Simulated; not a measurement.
Runs of the program on SiO2. It takes space group P3_221 (No. 154, trigonal). The conventional cell has a = 4.917 Å, b = 4.917 Å, c = 5.432 Å, α = 90.00°, β = 90.00°, γ = 120.00°. Si (site symmetry 2) is surrounded by 4 O at 1.61 to 1.62 Å. Around O (site symmetry 1) lie 2 Si at 1.61 to 1.62 Å. The cell comes from a database or a generator and needn't be the stable form of this composition.

```tsv
task	level	potentials or basis	cell	cutoff (eV)	points for each segment of the path	gap on the mesh (eV)	pressure (GPa)	largest force (eV/Å)
band structure	PBEsol	built-in PAW	as given	420	10	5.83	(b)	0.18
single point	PBE	built-in PAW	as given	800	-	(c)	5.6	0.28
relaxation of cell and atoms	BLYP	built-in PAW	relaxed	420	-	5.60	0.0	-
band structure	PBE	NC	as given	1240	10	(a)	5.7	0.28
```

Alike in all rows: no spin polarisation; k mesh 6 × 6 × 5; smearing fermi-dirac 0.05 eV.

Estimate the missing entries.

(a) 5.96; (b) 2.6; (c) 5.95.

Caveats: the PAW data sets come from PBE, with cores solved anew for the run's functional, which leaves a small shift of forces and pressure (some runs); odd divisions of the mesh miss points on the zone boundary, where band edges often lie, so the gap on the mesh can be too wide (some runs); the plane-wave basis is chosen anew once the cell has moved, so the energies of steps on either side of that aren't comparable (some runs).

A k mesh can miss the band edges.

Wall time of the runs with 9 atoms in the input: PBE single point, 4.2 s; PBEsol band structure, 15 s; BLYP cell relaxation, 33 s; PBE band structure, 42 s. They ran on 4 threads of Arm Neoverse V2. The times give a sense of scale, and aren't a controlled comparison. The hosts were shared with other jobs. The program was a development build.
